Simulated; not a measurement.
Crystal: LuNi2B2C.

```
Lu Ni C B
1.0
    -1.73301    1.73301    5.27319
     1.73301   -1.73301    5.27319
     1.73301    1.73301   -5.27319
Lu Ni C B
1 2 1 2
Direct
  0.00000 0.00000 0.00000
  0.25000 0.75000 0.50000
  0.75000 0.25000 0.50000
  0.50000 0.50000 0.00000
  0.64098 0.64098 0.00000
  0.35902 0.35902 0.00000
```

The cell is a database's computed one.

- Program: an electronic-structure code
- Task: relaxation of cell and atoms
- Functional: PBEsol
- Potentials or basis: built-in PAW
- Cutoff: 420 eV (not typed: the program's choice for these potentials)
- k mesh: 11 × 11 × 11
- Occupations: fermi-dirac, width 0.05 eV
- Spin: collinear spin, ferromagnetic start
- Starting moments: [0.0, 1.0, 1.0, 0.0, 0.0, 0.0] μB

At the start: volume 10.56 Å³/atom.

Where does the relaxation end?

It ends after 6 steps and the volume is 10.25 Å³/atom (-2.9 %); space group I4/mmm (No. 139, to 0.05 Å); moment 0.00 μB per cell.

The path:
```
step  energy change (eV)  largest force (eV/Å)  volume (Å³)
   1              0.0000                0.3026        63.35
   2             -0.0330                0.2433        62.13
   3             -0.0389                0.1109        61.50
   4             -0.0394                0.0459        61.50
   5             -0.0395                0.0008        61.52
   6             -0.0374                0.0005        61.52
```

Final structure:
```yaml
crystal:
  lattice:
    - [-1.71288, 1.71288, 5.24226]
    - [1.71288, -1.71288, 5.24226]
    - [1.71288, 1.71288, -5.24226]
  atoms:
    - { symbol: Lu, position: [0.00000, 0.00000, 0.00000] }
    - { symbol: Ni, position: [0.25000, 0.75000, 0.50000] }
    - { symbol: Ni, position: [0.75000, 0.25000, 0.50000] }
    - { symbol: C, position: [0.50000, 0.50000, 0.00000] }
    - { symbol: B, position: [0.64204, 0.64204, 0.00000] }
    - { symbol: B, position: [0.35796, 0.35796, 0.00000] }
```

Caveat: the plane-wave basis is chosen anew once the cell has moved, so the energies of steps on either side of that aren't comparable; the PAW data sets come from PBE, with cores solved anew for the run's functional, which leaves a small shift of forces and pressure; the starting moments weren't kept.

A run of the PBEsol cell relaxation behind this (6 atoms in its input) needed 3.9 min (wall time) on one thread of Intel Xeon at 2.3 GHz, with a peak memory of 0.81 GiB. Command: `dft run input.yaml --threads 1 --pin off --max-ram 3584MiB --backend cpu --events-out ev --progress --plain --runs-dir out`. The host was shared with other jobs. The program was a development build.
